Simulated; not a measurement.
Input and command of a calculation (plane waves; scalar-relativistic PAW potentials unless the input names others):

```yaml
crystal:
  lattice:
    - [3.4718186867, 0.0, 0.0]
    - [-1.7359093434, 3.0066831801, 0.0]
    - [0.0, 0.0, 6.0432117234]
  atoms:
    - { symbol: Ca, position: [0.0, 0.0, 0.5] }
    - { symbol: Zn, position: [0.6666666667, 0.3333333333, 0.1392513337] }
    - { symbol: Zn, position: [0.3333333333, 0.6666666667, 0.8607486663] }
    - { symbol: "N", position: [0.6666666667, 0.3333333333, 0.7592497359] }
    - { symbol: "N", position: [0.3333333333, 0.6666666667, 0.2407502641] }
basis:
  ecutwfc: 420
kpoints:
  mp_grid: { grid: [12, 11, 7] }
hamiltonian:
  xc: pbe
scf:
  occupations: { method: gaussian, width: 0.02 }
  max_iter: 60
output:
  forces: true
  eigenvalues: true
  stress: true
```

```bash
dft run input.yaml --threads 2 --pin off --max-ram 5120MiB --backend cpu --events-out ev --progress --plain --runs-dir out
```

Abridged log:
```
Warning: crystal.symmetry: narrowed to the stabiliser of the k-point mesh — unitary ops 12 → 2; excluded 10 operations that carry a point of the 12×11×7 mesh (shift [0, 0, 0]) off the mesh (the run samples exactly the mesh kpoints.mp_grid names, as under crystal.symmetry.detect: false, and its converged state has the mesh's symmetry, not the crystal's; ε∞, the Born charges and the force constants of a linear response (`dielectric:` by the response, `phonons.method: dfpt`) are averaged over those of the crystal's operations that the state keeps within a tolerance, where `mesh_tensors`, `unavera ...
Basis set: ecut = 420 eV, 1263 PW (Γ), exchange–correlation on 48×48×90 points (8 copies of the dense FFT grid, shifted against one another)
Bands: 27, of which v1, the nominal top of the filled ones, is band 22 counted from 1 (21 counted from 0)
Symmetry: 2 space group operations
k-points: 463 of 924
SCF iter   1: F=—  HF=-9224.754228 eV  |F-HF|=—  |Δ(HF+E_count)|=         —  Δρ=1.32e-3  dr2=3.77e-3  ethr=1.77e-3  ⟨swp⟩=7.9  Hψ=62358  notcnv=0
SCF iter   2: F=—  HF=-9224.754719 eV  |F-HF|=—  |Δ(HF+E_count)|=   4.91e-4  Δρ=1.10e-3  dr2=6.27e-4  ethr=8.56e-6  ⟨swp⟩=2.0  Hψ=25012  notcnv=0  defer=306
SCF iter   3: F=—  HF=-9224.754707 eV  |F-HF|=—  |Δ(HF+E_count)|=   1.22e-5  Δρ=3.99e-4  dr2=6.14e-5  ethr=1.42e-6  ⟨swp⟩=2.0  Hψ=19995  notcnv=0
automatic band count: iteration 3 solves 26 bands in place of 27: the levels show a gap, and the empty bands left out lie too high to hold charge; the band table lists the bands solved (type scf.n_extra_bands for more)
SCF iter   4: F=—  HF=-9224.754705 eV  |F-HF|=—  |Δ(HF+E_count)|=   1.65e-6  Δρ=1.97e-4  dr2=1.74e-5  ethr=1.39e-7  ⟨swp⟩=2.1  Hψ=18488  notcnv=0
SCF iter   5: F=—  HF=-9224.754713 eV  |F-HF|=—  |Δ(HF+E_count)|=   7.65e-6  Δρ=1.08e-4  dr2=5.71e-6  ethr=3.95e-8  ⟨swp⟩=2.0  Hψ=19446  notcnv=0
SCF iter   6: F=—  HF=-9224.754711 eV  |F-HF|=—  |Δ(HF+E_count)|=   1.54e-6  Δρ=3.15e-5  dr2=5.39e-7  ethr=1.30e-8  ⟨swp⟩=2.0  Hψ=19446  notcnv=0
SCF iter   7: F=-9224.754712 eV  HF=-9224.754712 eV  |F-HF|=1.58e-8  |Δ(HF+E_count)|=   4.15e-7  Δρ=5.00e-6  dr2=1.74e-8  ethr=2.27e-10  ⟨swp⟩=5.2  Hψ=52965  notcnv=0
SCF 1 converged in 7 iterations: F = -9224.754712 eV  dr2 = 1.74e-8
SCF converged after 7 iterations
Free energy (F): -9224.754712 eV
Harris-Foulkes:  -9224.754712 eV  (|F-HF|=1.58e-8)
Internal energy: -9224.754712 eV  (E = F + TS)
E sigma→0 (E₀):  -9224.754712 eV
Fermi energy:    10.405979 eV
--- Forces (eV/Å), atoms counted from 1 ---
  atom   1  Ca     0.00000000     0.00000000     0.00000000
  atom   2  Zn     0.00000166    -0.00000579    -0.00003084
  atom   3  Zn    -0.00000166     0.00000579     0.00003084
  atom   4  N     -0.00000100    -0.00000333     0.00004542
  atom   5  N      0.00000100     0.00000333    -0.00004542
--- Stress (GPa, compression-positive) ---
        0.001017      -0.000170       0.000113
       -0.000170       0.001491       0.000118
        0.000113       0.000118       0.000501
  P = ⅓ Tr σ = 0.0010 GPa (0.010 kbar)
```

One setting here is unusual or wrong in general: a mesh that breaks the symmetry (kpoints.mp_grid.grid: [12, 12, 6] → [12, 11, 7]). For this cell it did little harm to the result: the run converged in 7 SCF iterations with an energy at zero smearing within 0.01 meV/atom of the reference's, pressure 0.00 GPa, largest force 0.000 eV/Å, gap on the mesh 0.64 eV. The program drops the symmetry operations that the mesh breaks, which leaves more k-points to solve, 463 here. A reference run on usual settings, whose relaxation ended at this geometry, converged, and the end of its own relaxation has pressure 0.00 GPa, largest force 0.000 eV/Å, gap on the mesh 0.64 eV.

Time: 24 s on 2 threads of Arm Neoverse V1 (shared host), peak memory 0.77 GiB.